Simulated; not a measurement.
# RuF6: a listed cell, distorted in several ways, part 2 of 2

Aim: see how energy, forces, stress and gap of RuF6 answer to distortions that keep the symmetry. Nothing is relaxed unless a step says so.

DFT PBEsol, scalar-relativistic, plane waves, PAW. Earlier steps stand in the parts before.

## (4) A change within the space group

What differs from the listed cell: strain xx, yy, zz, yz, xz, xy = +0.1, +0.1, +0.1, +0.0, +0.0, +0.0 %; atoms moved by 0.10 Å root mean square, at most 0.11 Å.

File input.yaml:

```yaml
crystal:
  lattice:
    - [-3.1400764845, 3.1400764845, 3.1400764845]
    - [3.1400764845, -3.1400764845, 3.1400764845]
    - [3.1400764845, 3.1400764845, -3.1400764845]
  atoms:
    - { symbol: Ru, position: [0.0, 0.0, 0.0], spin: 1.06 }
    - { symbol: F, position: [0.0, 0.2743316439, 0.2743316439] }
    - { symbol: F, position: [0.0, 0.7256683561, 0.7256683561] }
    - { symbol: F, position: [0.2743316439, 0.0, 0.2743316439] }
    - { symbol: F, position: [0.7256683561, 0.0, 0.7256683561] }
    - { symbol: F, position: [0.2743316439, 0.2743316439, 0.0] }
    - { symbol: F, position: [0.7256683561, 0.7256683561, 0.0] }
basis:
  ecutwfc: 420
kpoints:
  mp_grid: { grid: [8, 8, 8] }
hamiltonian:
  xc: pbesol
scf:
  occupations: { method: gaussian, width: 0.1 }
output:
  forces: true
  stress: true
  eigenvalues: true
  populations: true
  write_density: true
  write_potential: true
  elf: true
  volumetric_format: npy
magnetization:
  spin_polarized: true
```

Started as:

```sh
dft run input.yaml --threads 1 --pin off --max-ram 2560MiB --backend cpu --events-out ev --progress --plain --runs-dir out
```

The program printed:

```text
Warning: RAYON_NUM_THREADS=1 ignored (pool sized by the plan → 1); use --threads N
Engine: dft, x86_64-unknown-linux-gnu
Pseudopotentials: kind: paw
Pseudopotential: Ru, paw, valence charge 16, recommended cutoff 420 eV (normal), Ru.paw
Pseudopotential: F, paw, valence charge 7, recommended cutoff 420 eV (normal), F.paw
Functional definition: PBEsol
  exchange = pbesol_x
  correlation = pbesol_c
Crystal: 7 atoms, lattice volume = 123.846 Å³
Basis set: ecut = 420 eV, 2491 PW (Γ), exchange–correlation on 80×80×80 points (8 copies of the dense FFT grid, shifted against one another)
Bands: 37, of which v1, the nominal top of the filled ones, is band 29 counted from 1 (28 counted from 0)
Symmetry: 48 space group operations
Space group: Im-3m (ITA 229), of the structure as read, at distance tolerance 5.0e-5 Å
Magnetic group: BNS 229.140 (UNI 1642), of the structure as read, at distance tolerance 5.0e-5 Å
k-points: 29 of 512
Non-local potential: Ru, projectors of the file, l = 0: 3, l = 1: 2, l = 2: 2, l = 3: 1
Non-local potential: F, projectors of the file, l = 0: 2, l = 1: 2, l = 2: 1
PAW form: soft (Blöchl's): semilocal exchange-correlation on the pseudo side does not see the compensation charge
PAW frozen core: Ru, regenerated for the run's functional, and the local potential with it (the file was generated under x = pbe(κ = 0.804, μ = 0.2195149727645171), c = pbe(β = 0.06672455060314922))
PAW frozen core: F, regenerated for the run's functional, and the local potential with it (the file was generated under x = pbe(κ = 0.804, μ = 0.2195149727645171), c = pbe(β = 0.06672455060314922))
PAW one-centre angular grid: Ru, 590 points (default); XC on 64 Gauss nodes
PAW one-centre angular grid: F, 110 points (default); XC on 64 Gauss nodes
Initial density: superposition of atomic densities (chi_scale 0.1, normalization cell, long waves kept (reshape's long-wave potential 0.08 eV rms))
Starting moments: Σ|m| = 1.06 μB on 1 of 7 sites
Initial wavefunctions: pseudopotential atomic-orbital guess
Functional: x = pbesol(κ = 0.804, μ = 0.12345679012345678), c = pbesol(β = 0.046)
iter 1 solved again at ethr=1.44e-3 eV; its pass at ethr=3.10e-3 eV (dr2=8.35e-1 eV) is discarded
SCF iter   1: F=—  HF=-10613.044535 eV  |F-HF|=—  |Δ(HF+E_count)|=         —  Δρ=3.03e-2 (↑3.03e-2 ↓2.53e-2)  dr2=8.26e-1  dr2_m=4.63e-1  M=2.000 μB ∫|m|=2.011 μB  β_m=0.30  ethr=1.44e-3  ⟨swp⟩=1.8  Hψ=11435  notcnv=0
Mixer restart at iter 1: flushing history
preconditioner: auto → none  [metal: Δε(μ)=0.002 eV  Ē_g=15.932 eV  σ=0.100 eV  W_gap=0.01  n_scr=18 (ndim 8)  ℏωp=23.6 eV  f_vac=0.390  D(μ)=12.58/eV (n_scr^D=176)  sad-step TF]
SCF iter   2: F=—  HF=-10612.516547 eV  |F-HF|=—  |Δ(HF+E_count)|=   5.28e-1  Δρ=2.15e-2 (↑2.15e-2 ↓1.86e-2)  dr2=3.76e-1  dr2_m=2.40e-1  M=2.000 μB ∫|m|=2.012 μB  β_m=0.63  ethr=1.42e-3  ⟨swp⟩=2.0  Hψ=2463  notcnv=0
SCF iter   3: F=—  HF=-10612.270273 eV  |F-HF|=—  |Δ(HF+E_count)|=   2.46e-1  Δρ=4.80e-3 (↑4.71e-3 ↓4.80e-3)  dr2=1.20e-1  dr2_m=2.61e-3  M=2.000 μB ∫|m|=2.033 μB  β_m=0.53  ethr=6.48e-4  ⟨swp⟩=2.1  Hψ=4475  notcnv=0  defer=38
SCF iter   4: F=—  HF=-10612.231193 eV  |F-HF|=—  |Δ(HF+E_count)|=         —  Δρ=1.05e-3 (↑6.72e-4 ↓1.05e-3)  dr2=2.44e-3  dr2_m=1.65e-4  M=2.000 μB ∫|m|=2.037 μB  β_m=0.53  ethr=2.07e-4  ⟨swp⟩=2.0  Hψ=3435  notcnv=0  defer=45
Mixer restart at iter 4: flushing history
SCF iter   5: F=—  HF=-10612.243281 eV  |F-HF|=—  |Δ(HF+E_count)|=   1.21e-2  Δρ=6.43e-4 (↑2.97e-4 ↓6.43e-4)  dr2=5.58e-4  dr2_m=9.62e-5  M=2.000 μB ∫|m|=2.038 μB  β_m=0.76  ethr=4.21e-6  ⟨swp⟩=2.5  Hψ=4069  notcnv=0  defer=144
SCF iter   6: F=—  HF=-10612.248716 eV  |F-HF|=—  |Δ(HF+E_count)|=   5.43e-3  Δρ=2.33e-4 (↑2.33e-4 ↓1.31e-4)  dr2=5.05e-5  dr2_m=1.06e-5  M=2.000 μB ∫|m|=2.039 μB  β_m=0.73  ethr=9.61e-7  ⟨swp⟩=2.0  Hψ=3857  notcnv=0  defer=146
SCF iter   7: F=—  HF=-10612.248710 eV  |F-HF|=—  |Δ(HF+E_count)|=   6.05e-6  Δρ=1.16e-4 (↑3.17e-5 ↓1.16e-4)  dr2=1.67e-5  dr2_m=3.12e-6  M=2.000 μB ∫|m|=2.039 μB  β_m=0.77  ethr=8.70e-8  ⟨swp⟩=2.0  Hψ=3625  notcnv=0  defer=146
SCF iter   8: F=—  HF=-10612.248723 eV  |F-HF|=—  |Δ(HF+E_count)|=   1.32e-5  Δρ=4.90e-5 (↑4.90e-5 ↓2.89e-5)  dr2=6.76e-6  dr2_m=3.54e-7  M=2.000 μB ∫|m|=2.039 μB  β_m=0.55  ethr=2.87e-8  ⟨swp⟩=2.0  Hψ=3712  notcnv=0  defer=146
SCF iter   9: F=—  HF=-10612.248722 eV  |F-HF|=—  |Δ(HF+E_count)|=   4.32e-7  Δρ=2.63e-5 (↑2.63e-5 ↓1.32e-5)  dr2=1.29e-6  dr2_m=1.20e-7  M=2.000 μB ∫|m|=2.039 μB  β_m=0.77  ethr=1.17e-8  ⟨swp⟩=1.0  Hψ=2146  notcnv=0  defer=146
SCF iter  10: F=—  HF=-10612.248722 eV  |F-HF|=—  |Δ(HF+E_count)|=   1.61e-8  Δρ=8.80e-6 (↑8.80e-6 ↓4.61e-6)  dr2=1.97e-7  dr2_m=8.07e-9  M=2.000 μB ∫|m|=2.039 μB  β_m=0.84  ethr=2.23e-9  ⟨swp⟩=1.5  Hψ=3016  notcnv=0  defer=146
SCF iter  11: F=-10612.248722 eV  HF=-10612.248722 eV  |F-HF|=2.82e-8  |Δ(HF+E_count)|=   4.80e-8  Δρ=2.36e-6 (↑2.36e-6 ↓2.34e-6)  dr2=3.02e-8  dr2_m=1.59e-10  M=2.000 μB ∫|m|=2.039 μB  ethr=1.72e-10  ⟨swp⟩=10.7  Hψ=12846  notcnv=0
SCF 1 converged in 11 iterations: F = -10612.248722 eV  dr2 = 3.02e-8
SCF converged after 11 iterations
Magnetization: 2.0000 μB (30.0000 up, 28.0000 down)
Absolute magnetization: 2.0412 μB (∫|ρ↑−ρ↓|, with the PAW one-centre terms)
Spin contamination: 0.0055 ħ² per cell (⟨S²⟩ above its minimum at these occupations)
Per-site moments (μB) at R_I (Å): [(0.8774358124250937, 0.7106734337708097), (0.09826251219297955, 0.7106734337708097), (0.09826251219297957, 0.7106734337708097), (0.09826251219297961, 0.7106734337708097), (0.09826251219297966, 0.7106734337708097), (0.0982625121929796, 0.7106734337708097), (0.09826251219297957, 0.7106734337708097)]
Free energy (F): -10612.248722 eV
Harris-Foulkes:  -10612.248722 eV  (|F-HF|=2.82e-8)
Internal energy: -10612.187001 eV  (E = F + TS)
E sigma→0 (E₀):  -10612.217862 eV
Entropy (-TS):   -0.061721 eV (-8.817 meV/atom)
Fermi energy:    0.121197 eV
--- Per-component energies (eV) ---
  E_band       = -870.613000
  E_kinetic    = 1748.024725
  E_local      = -8642.601585  (includes V_loc(G=0)·N_el)
  E_nonlocal   = 786.295898
  E_hartree    = 3345.067672
  E_xc         = -656.028787
  E_vxc        = -839.977127  (∫ρ·V_xc dr)
  E_paw        = -4558.747218  (= ΣΔE_a)
  E_vpaw       = -612.507743  (= ΣTr[D̂ρ^β])
  E_aug_tail   = 0.012230  (compensation charges beyond the density's cutoff)
  E_ewald      = -2634.717888
  E_core_change = 0.507952  (= ΣΔE_core)
  E_smearing   = -0.061721  (= −TS)
  E_closure    = -0.000000  (closes the sum)
  Σ components = -10612.248722   (vs F -10612.248722, Δ=0.00e0)
--- Forces (eV/Å), atoms counted from 1 ---
  atom   1  Ru    -0.00000000    -0.00000000    -0.00000000
  atom   2  F      4.53576903    -0.00000000    -0.00000000
  atom   3  F     -4.53576903     0.00000000     0.00000000
  atom   4  F      0.00000000     4.53576903    -0.00000000
  atom   5  F     -0.00000000    -4.53576903    -0.00000000
  atom   6  F      0.00000000    -0.00000000     4.53576903
  atom   7  F     -0.00000000    -0.00000000    -4.53576903
  max |Σ_I F_I| component: 8.89e-16 eV/Å
--- Stress (GPa, compression-positive) ---
       20.473922       0.000000       0.000000
        0.000000      20.473922       0.000000
        0.000000       0.000000      20.473922
  P = ⅓ Tr σ = 20.4739 GPa (204.739 kbar)
--- Band table (eV; the first three rows and the last of 58) ---
  k-point 0 ↑: bands = ["-76.1413", "-46.3396", "-46.3396", "-46.3396", "-23.6191", "-23.4827", "-23.4827", "-22.3742", "-22.3742", "-22.3742", "-8.0464", "-8.0464", "-7.4921", "-7.4921", "-7.4921", "-5.9575", "-4.3756", "-4.3756", "-4.3756", "-3.8004", "-3.8004", "-3.8004", "-3.3684", "-3.3684", "-3.3684", "-2.7783", "-2.7783", "-2.7783", "0.1104", "0.1104", "0.1104", "5.3016", "5.3016", "6.7262", "12.9709", "12.9709", "12.9709"]
  k-point 1 ↑: bands = ["-76.1413", "-46.3395", "-46.3395", "-46.3395", "-23.6120", "-23.4815", "-23.4772", "-22.3846", "-22.3817", "-22.3744", "-8.0357", "-8.0066", "-7.4988", "-7.4927", "-7.4818", "-5.9135", "-4.4076", "-4.4028", "-4.3786", "-3.7858", "-3.7734", "-3.7722", "-3.4416", "-3.4142", "-3.3738", "-2.7917", "-2.7860", "-2.7859", "0.0943", "0.1007", "0.1198", "5.3160", "5.3687", "6.8876", "12.1315", "12.4146", "12.6746"]
  k-point 2 ↑: bands = ["-76.1413", "-46.3396", "-46.3396", "-46.3395", "-23.5953", "-23.4778", "-23.4636", "-22.4104", "-22.4002", "-22.3749", "-8.0116", "-7.9061", "-7.5153", "-7.4938", "-7.4574", "-5.7922", "-4.4919", "-4.4825", "-4.3871", "-3.7478", "-3.7161", "-3.7062", "-3.6151", "-3.5164", "-3.3885", "-2.8278", "-2.8083", "-2.8059", "0.0543", "0.0741", "0.1413", "5.3466", "5.5301", "7.3553", "11.0837", "12.0210", "12.1846"]
  k-point 28 ↓: bands = ["-75.0684", "-45.2570", "-45.2570", "-45.2570", "-23.3929", "-23.2975", "-23.2975", "-22.1630", "-22.1630", "-22.1630", "-7.8171", "-7.8171", "-6.8500", "-6.8500", "-6.8500", "-5.6937", "-4.3388", "-4.3388", "-4.3388", "-3.3529", "-3.3529", "-3.3529", "-3.3309", "-3.3309", "-3.3309", "-2.5516", "-2.5516", "-2.5516", "1.0626", "1.0626", "1.0626", "5.6051", "5.6051", "10.5273", "10.5273", "10.5273", "11.0703"]
--- Löwdin populations: 7 sites ---
  site symbol       q [e]    m [muB]
     0     Ru     13.9005     1.1553
     1      F      7.3004     0.1319
     2      F      7.3004     0.1319
     3      F      7.3004     0.1319
     4      F      7.3004     0.1319
     5      F      7.3004     0.1319
     6      F      7.3004     0.1319
  spilling = 0.005118 (of n_electrons = 58.000000)
```

Wall time 18 s (1 thread of an x86-64 CPU, shared host); peak memory 0.59 GiB.

Per atom:

```
atom  moment in the atom's sphere (μB)  Löwdin electrons
 Ru1                              0.88             13.90
  F2                              0.10              7.30
  F3                              0.10              7.30
  F4                              0.10              7.30
  F5                              0.10              7.30
  F6                              0.10              7.30
  F7                              0.10              7.30
```

The Löwdin counts miss 0.30 of the 58 electrons, which the atomic orbitals do not span, so they are no charges.

Axes a, b and c in the maps are those of this run's conventional cell (a, b, c = 6.280, 6.280, 6.280 Å).

Density in a lattice plane of the grid's cell (edges 6.28 and 6.28 Å, at 0.000 of the third edge), which holds Ru and F.

Values in e/Å³, 12 rows by 12 columns:
```
 5.58  2.55  0.84  3.09  1.71  0.17  0.02  0.17  1.70  3.09  0.84  2.55
 2.15  0.84  0.19  0.18  0.12  0.03  0.01  0.03  0.12  0.18  0.19  0.84
12.21  3.09  0.18  0.02  0.01  0.01  0.00  0.01  0.01  0.02  0.18  3.09
 6.71  1.71  0.12  0.01  0.00  0.01  0.01  0.01  0.00  0.01  0.12  1.70
 0.38  0.17  0.03  0.01  0.01  0.02  0.02  0.02  0.01  0.01  0.03  0.17
 0.04  0.02  0.01  0.00  0.01  0.02  0.04  0.02  0.01  0.00  0.01  0.02
 0.38  0.17  0.03  0.01  0.01  0.02  0.02  0.02  0.01  0.01  0.03  0.17
 6.71  1.70  0.12  0.01  0.00  0.01  0.01  0.01  0.00  0.01  0.12  1.71
12.21  3.09  0.18  0.02  0.01  0.01  0.00  0.01  0.01  0.02  0.18  3.09
 2.15  0.84  0.19  0.18  0.12  0.03  0.01  0.03  0.12  0.18  0.19  0.84
 5.58  2.55  0.84  3.09  1.70  0.17  0.02  0.17  1.71  3.09  0.84  2.55
10.00  5.58  2.15 12.21  6.71  0.38  0.04  0.38  6.71 12.21  2.15  5.58
```
Columns run along the first of these edges and rows up along the second, over one cell in 12 and 12 even steps from the bottom left corner. Atoms in the plane (fractional): Ru at (0.00, 0.00), F at (0.27, 0.00), F at (0.73, 0.00), F at (0.00, 0.27), F at (0.00, 0.73).

ELF in the same plane.

Ten even steps from ' ' (0.00) to '@' (0.82):
```
**####--++%%%%%%@@@@**..  ..**@@@@%%%%%%++--####
****==::--##@@@@@@%%==      ==%%@@@@@@##--::==**
====::....::++##**++::      ::++**##++::....::==
%%%%%%==..  ..::::..          ..::::    ..==##%%
++##@@%%--                              --%%@@##
##%%@@@@++..                          ..++@@@@%%
@@@@@@%%==..                          ..==%%@@@@
%%%%##++::                              ::++##%%
--::....                                  ....::
                                                
--::....                                  ....::
%%%%##++::                              ::++##%%
@@@@@@%%==..                          ..==%%@@@@
##%%@@@@++..                          ..++@@@@%%
++##@@%%--                              --%%@@##
%%%%##==..    ::::..          ..::::..  ..==%%%%
====::....::++##**++::      ::++**##++::....::==
****==::--##@@@@@@%%==      ==%%@@@@@@##--::==**
**####--++%%%%%%@@@@**..  ..**@@@@%%%%%%++--####
..++##--**%%++**@@@@##..  ..##@@@@**++%%**--##++
```
Columns run along the first of these edges and rows up along the second, over one cell in 24 and 20 even steps from the bottom left corner. Atoms in the plane (fractional): Ru at (0.00, 0.00), F at (0.27, 0.00), F at (0.73, 0.00), F at (0.00, 0.27), F at (0.00, 0.73).

Both are smooth fields of the valence electrons: close to the nuclei they are not physical.

Spin density (up less down) in a lattice plane of the grid's cell (edges 6.28 and 6.28 Å, at 0.000 of the third edge), which holds Ru and F.

Values in e/Å³, 12 rows by 12 columns:
```
0.07 0.32 0.01 0.07 0.03 0.00 0.00 0.00 0.03 0.07 0.01 0.32
0.00 0.01 0.00 0.00 0.00 0.00 0.00 0.00 0.00 0.00 0.00 0.01
0.09 0.07 0.00 0.00 0.00 0.00 0.00 0.00 0.00 0.00 0.00 0.07
0.00 0.03 0.00 0.00 0.00 0.00 0.00 0.00 0.00 0.00 0.00 0.03
0.00 0.00 0.00 0.00 0.00 0.00 0.00 0.00 0.00 0.00 0.00 0.00
0.00 0.00 0.00 0.00 0.00 0.00 0.00 0.00 0.00 0.00 0.00 0.00
0.00 0.00 0.00 0.00 0.00 0.00 0.00 0.00 0.00 0.00 0.00 0.00
0.00 0.03 0.00 0.00 0.00 0.00 0.00 0.00 0.00 0.00 0.00 0.03
0.09 0.07 0.00 0.00 0.00 0.00 0.00 0.00 0.00 0.00 0.00 0.07
0.00 0.01 0.00 0.00 0.00 0.00 0.00 0.00 0.00 0.00 0.00 0.01
0.07 0.32 0.01 0.07 0.03 0.00 0.00 0.00 0.03 0.07 0.01 0.32
0.93 0.07 0.00 0.09 0.00 0.00 0.00 0.00 0.00 0.09 0.00 0.07
```
Columns run along the first of these edges and rows up along the second, over one cell in 12 and 12 even steps from the bottom left corner. Atoms in the plane (fractional): Ru at (0.00, 0.00), F at (0.27, 0.00), F at (0.73, 0.00), F at (0.00, 0.27), F at (0.00, 0.73).

The highest ELF values outside the cores: 0.83 beside F, off the lines to its neighbours, 0.6 Å from F.

## (5) A distortion that keeps the symmetry

The change: strain xx, yy, zz, yz, xz, xy = +4.4, +4.4, +4.4, +0.0, +0.0, +0.0 %; atoms moved by 0.25 Å root mean square, at most 0.27 Å.

File input.yaml:

```yaml
crystal:
  lattice:
    - [-3.2739937715, 3.2739937715, 3.2739937715]
    - [3.2739937715, -3.2739937715, 3.2739937715]
    - [3.2739937715, 3.2739937715, -3.2739937715]
  atoms:
    - { symbol: Ru, position: [0.0, 0.0, 0.0], spin: 1.06 }
    - { symbol: F, position: [0.0, 0.2485076048, 0.2485076048] }
    - { symbol: F, position: [0.0, 0.7514923952, 0.7514923952] }
    - { symbol: F, position: [0.2485076048, 0.0, 0.2485076048] }
    - { symbol: F, position: [0.7514923952, 0.0, 0.7514923952] }
    - { symbol: F, position: [0.2485076048, 0.2485076048, 0.0] }
    - { symbol: F, position: [0.7514923952, 0.7514923952, 0.0] }
basis:
  ecutwfc: 420
kpoints:
  mp_grid: { grid: [8, 8, 8] }
hamiltonian:
  xc: pbesol
scf:
  occupations: { method: gaussian, width: 0.1 }
output:
  forces: true
  stress: true
  eigenvalues: true
  populations: true
magnetization:
  spin_polarized: true
```

Started as:

```sh
dft run input.yaml --threads 1 --pin off --max-ram 2560MiB --backend cpu --events-out ev --progress --plain --runs-dir out
```

The program printed (excerpt; [...] marks lines left out):

```text
Warning: RAYON_NUM_THREADS=1 ignored (pool sized by the plan → 1); use --threads N
[...]
[... 4 set-up lines as earlier in the session ...]
[...]
Crystal: 7 atoms, lattice volume = 140.376 Å³
Basis set: ecut = 420 eV, 2731 PW (Γ), exchange–correlation on 80×80×80 points (8 copies of the dense FFT grid, shifted against one another)
Bands: 37, of which v1, the nominal top of the filled ones, is band 29 counted from 1 (28 counted from 0)
[... 1 set-up line as earlier in the session ...]
Space group: Im-3m (ITA 229), of the structure as read, at distance tolerance 5.2e-5 Å
Magnetic group: BNS 229.140 (UNI 1642), of the structure as read, at distance tolerance 5.2e-5 Å
k-points: 29 of 512
[...]
Starting moments: Σ|m| = 1.06 μB on 1 of 7 sites
[...]
  atom   1  Ru    -0.00000000     0.00000000     0.00000000
  atom   2  F     11.85123831    -0.00000000     0.00000000
  atom   3  F    -11.85123831     0.00000000    -0.00000000
  atom   4  F      0.00000000    11.85123831     0.00000000
  atom   5  F     -0.00000000   -11.85123831     0.00000000
  atom   6  F      0.00000000     0.00000000    11.85123831
  atom   7  F     -0.00000000     0.00000000   -11.85123831
[...]
--- Stress (GPa, compression-positive) ---
       43.958149      -0.000000       0.000000
       -0.000000      43.958149       0.000000
       -0.000000      -0.000000      43.958149
  P = ⅓ Tr σ = 43.9581 GPa (439.581 kbar)
--- Band table (eV; the first three rows and the last of 58) ---
[...]
--- Löwdin populations: 7 sites ---
  site symbol       q [e]    m [muB]
     0     Ru     13.8603     1.1115
     1      F      7.2992     0.1370
     2      F      7.2992     0.1370
     3      F      7.2992     0.1370
     4      F      7.2992     0.1370
     5      F      7.2992     0.1370
     6      F      7.2992     0.1370
  spilling = 0.005944 (of n_electrons = 58.000000)
```

It took 17 s on 1 thread of an x86-64 CPU, shared host; peak memory 0.62 GiB.

By site:

```
atom  moment in the atom's sphere (μB)  Löwdin electrons
 Ru1                              0.80             13.86
  F2                              0.10              7.30
  F3                              0.10              7.30
  F4                              0.10              7.30
  F5                              0.10              7.30
  F6                              0.10              7.30
  F7                              0.10              7.30
```

The Löwdin counts miss 0.34 of the 58 electrons, which the atomic orbitals do not span, so they are no charges.

## (6) Summary of results

This closing draws on all 2 parts.

```
step                                  case  energy (meV/atom)  pressure (GPa)  largest force (eV/Å)  gap on the mesh (eV)
                               listed cell                  0             0.0                  0.17                  0.00
   4       a change within the space group             +177.5            20.5                  4.54                  0.00
   5  a distortion that keeps the symmetry             +824.6            44.0                 11.85                  0.00
```

Energies are counted from the listed cell, with the smearing taken to zero. A gap of 0.00 means none on the mesh at this level.

What this shows: At the listed geometry the pressure is 0.0 GPa and the largest force 0.17 eV/Å: not this functional's equilibrium. The comparable points lie above the listed cell. The costliest is step 5, at 825 meV/atom. Among the distorted cells of the listed formula and level the largest force, 11.85 eV/Å, comes in step 5, shared by 6 atoms. The distorted cells of the listed formula and level show no gap on the mesh.
